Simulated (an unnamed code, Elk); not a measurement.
# Where the states of LiH lie

```cif
data_structure
_symmetry_space_group_name_H-M 'P 1'
_symmetry_Int_Tables_number 1
_cell_length_a 2.8744
_cell_length_b 2.8744
_cell_length_c 2.8744
_cell_angle_alpha 60.000
_cell_angle_beta 60.000
_cell_angle_gamma 60.000
_cell_volume 16.79
loop_
_atom_site_label
_atom_site_type_symbol
_atom_site_fract_x
_atom_site_fract_y
_atom_site_fract_z
_atom_site_occupancy
Li1 Li 0.00000 0.00000 0.00000 1
H1 H 0.50000 0.50000 0.50000 1
```

The runs use the primitive cell with vectors (0.000, 2.033, 2.033), (2.033, 0.000, 2.033), (2.033, 2.033, 0.000) Å, to which the k mesh refers.

The conventional cell has a = 4.065 Å, b = 4.065 Å, c = 4.065 Å, α = 90.00°, β = 90.00°, γ = 90.00°. Li (atom 1) has 6 H at 2.03 Å as nearest neighbours. H (atom 2) is surrounded by 6 Li at 2.03 Å.

The cell is COD entry 1010896, as deposited and not checked against the literature; nothing was relaxed. It differs from other determinations.

The calculation used DFT, PBE, all-electron APW+lo, Dirac cores, scalar-relativistic bands in Elk 11.2.3 with local patches.

Numerical set-up: a Γ-centred 10×10×10 k mesh, Fermi–Dirac smearing of 0.0136 eV, R·Kmax = 8 on the mean sphere radius, lmax = 10, no spin polarisation; the unnamed code's LAPW agrees with Elk's plain run of this crystal within 0.15 eV in the gap (where the two part, Elk's levels and gaps are left out).

States per eV and cell, averaged over 0.4 eV, from -5.3 to 6.9 eV, with energies (bin centres) from the valence-band top; empty bins are left out. The partial columns, the largest 5 alone, are parts inside the muffin-tin spheres by angular momentum, or the part between the spheres (interstitial), summed over atoms of an element.

```csv
E (eV),total,interstitial,H s,Li p,Li s,H p
-5.2,0.04,0.03,0.01,0.00,0.00,0.00
-4.8,0.14,0.08,0.04,0.00,0.01,0.00
-4.4,0.20,0.12,0.06,0.00,0.01,0.00
-4.0,0.26,0.15,0.08,0.01,0.02,0.00
-3.6,0.31,0.18,0.10,0.01,0.02,0.00
-3.3,0.37,0.21,0.13,0.02,0.02,0.00
-2.9,0.46,0.25,0.16,0.03,0.01,0.00
-2.5,0.60,0.32,0.22,0.04,0.01,0.00
-2.1,0.62,0.32,0.24,0.04,0.01,0.00
-1.7,0.57,0.29,0.23,0.04,0.01,0.00
-1.3,0.53,0.26,0.23,0.03,0.01,0.00
-0.9,0.51,0.24,0.23,0.03,0.00,0.00
-0.6,0.45,0.20,0.22,0.02,0.00,0.00
-0.2,0.14,0.06,0.07,0.00,0.00,0.00
3.3,0.02,0.01,0.00,0.00,0.00,0.00
3.7,0.09,0.07,0.00,0.02,0.00,0.00
4.1,0.17,0.12,0.01,0.03,0.00,0.01
4.5,0.27,0.19,0.01,0.05,0.00,0.01
4.8,0.58,0.43,0.02,0.08,0.02,0.03
5.2,0.85,0.63,0.02,0.09,0.05,0.05
5.6,0.58,0.42,0.03,0.06,0.04,0.03
6.0,0.42,0.30,0.02,0.05,0.02,0.02
6.4,0.41,0.29,0.03,0.05,0.02,0.02
6.8,0.42,0.30,0.03,0.05,0.02,0.02
```

**Question.** Which of the resolved shells contributes most in the top eV of the valence band?

**Answer.** H s, with 48 % of all states there; Li p follows with 4 %.

Wall time with 2 atoms in the input: unnamed code, 3.8 s, on one thread (processor not recorded). Time covers all that its run computed. The unnamed code was a development build.
